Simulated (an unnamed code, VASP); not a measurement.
## One calculation of Li2S, two programs

File INCAR:

```
PREC = Accurate
ENCUT = 520
EDIFF = 1E-6
ISMEAR = 0
SIGMA = 0.02
LREAL = F
LASPH = T
NELM = 100
ALGO = Fast
ISIF = 2
LWAVE = F
LCHARG = F
GGA = PE
NBANDS = 13
```

File KPOINTS:

```
regular mesh
0
Gamma
  8 8 8
```

POSCAR

```
Li2S
1.0
    0.0000000000      2.7716050200      2.7716050200
    2.7716050200      0.0000000000      2.7716050200
    2.7716050200      2.7716050200      0.0000000000
Li S
2 1
Direct
    0.2500000000      0.2500000000      0.2500000000
    0.7500000000      0.7500000000      0.7500000000
    0.0000000000      0.0000000000      0.0000000000
```

Input for the unnamed code:

```yaml
crystal:
  lattice:
    - [0.0, 2.77160502, 2.77160502]
    - [2.77160502, 0.0, 2.77160502]
    - [2.77160502, 2.77160502, 0.0]
  atoms:
    - { symbol: Li, position: [0.25, 0.25, 0.25] }
    - { symbol: Li, position: [0.75, 0.75, 0.75] }
    - { symbol: S, position: [0.0, 0.0, 0.0] }
basis:
  ecutwfc: 420
kpoints:
  mp_grid: { grid: [8, 8, 8] }
hamiltonian:
  xc: pbe
scf:
  occupations: { method: gaussian, width: 0.02 }
output:
  forces: true
  stress: true
  eigenvalues: true
```

Alike in both runs: task single point; functional PBE; k mesh 8 × 8 × 8; occupations gaussian, width 0.02 eV; no spin polarisation.

```csv
,VASP,unnamed code
version,VASP 6.6.1,unnamed code
potentials or method,"VASP PAW PBE potentials, release 64 (Li_sv, S)","scalar-relativistic, plane waves, PAW"
plane-wave cutoff (eV),520,420
valence electrons in the cell,12,12
```

```tsv
	VASP	unnamed code	unnamed code less VASP
gap on the k mesh at the Fermi level (eV)	3.32	3.33	+0.003
least direct gap on the mesh (eV)	4.71	4.70	-0.009
```

With one functional, cell and mesh, what is left measures potentials, basis and numerics.

 A k mesh can miss the band edges.

Time and hardware:

|  | unnamed code | VASP |
| --- | --- | --- |
| wall time | 1.9 s | not given |
| run on | 1 thread | 1 core |
| processor | not recorded | Intel Xeon 6975P-C (Granite Rapids) |
| launch command | `dft run input.yaml --threads 1 --pin off --max-ram 1331MiB --backend cpu --events-out ev --progress --plain --runs-dir out` | `mpirun -np 1 vasp_std > vasp.out` |

Each run was timed once on a shared host, so it is rough. A run may also have computed things that aren't shown. The unnamed code was a development build.
